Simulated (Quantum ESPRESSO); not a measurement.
# AlP under changes of volume

One of the cells (20.246 Å³/atom); the others are scaled copies at fixed shape and fractional positions:

```
P Al
1.0
     0.00000    2.72550    2.72550
     2.72550    0.00000    2.72550
     2.72550    2.72550    0.00000
P Al
1 1
Cartesian
  4.0882 4.0882 4.0882
  0.0000 0.0000 0.0000
```

| Item | Value |
| --- | --- |
| Program | Quantum ESPRESSO 7.5 |
| Functional | LDA |
| Potentials or basis | PseudoDojo 0.4.1 SR LDA standard |
| Cutoff | 653 eV |
| Density cutoff | 2612 eV |
| k mesh | 8 × 8 × 8 |
| Occupations | fermi-dirac, width 0.05 eV |
| Spin | no spin polarisation |

| volume (Å³/atom) | energy over the lowest point (meV/atom) | pressure (GPa) | gap on the mesh (eV) |
| --- | --- | --- | --- |
| 19.031 | 13.29 | 4.8 | 1.32 |
| 19.436 | 4.01 | 2.6 | 1.37 |
| 19.841 | 0.00 | 0.6 | 1.41 |
| 20.246 | 0.74 | -1.2 | 1.44 |
| 20.651 | ? | ? | ? |
| 21.056 | 14.65 | -4.2 | 1.52 |
| 21.461 | 27.02 | -5.5 | 1.55 |

Problem. What does the run at 20.651 Å³/atom give?

Solution. Energy over the lowest point 5.77 meV/atom; pressure -2.8 GPa; gap on the mesh 1.48 eV.

Worked out: A Birch-Murnaghan fit of order 3 (a polynomial in V^(-2/3)) to the other rows has its minimum at 19.98 Å³/atom with B0 = V·E''(V) = 89 GPa and B' = 4.1. It gives 5.76 meV/atom at 20.651 Å³/atom, against the run's 5.77, and -dE/dV = -2.8 GPa, against -2.8. A straight line through the other rows of the gap, of slope 1.89 eV per unit of ln V, gives 1.48 eV, against the run's 1.48.

Energies are extrapolated to zero smearing.

A mesh can miss the band edges.

Time and hardware: 7 timed runs behind this (LDA single point; inputs of 2 atoms) needed 4.2 to 8.2 s of wall time each (median 7.2 s), on one thread of Arm Neoverse V1. Launch command: `OMP_NUM_THREADS=1 pw.x -in pw.in > pw.out`. The hosts were shared with other jobs.
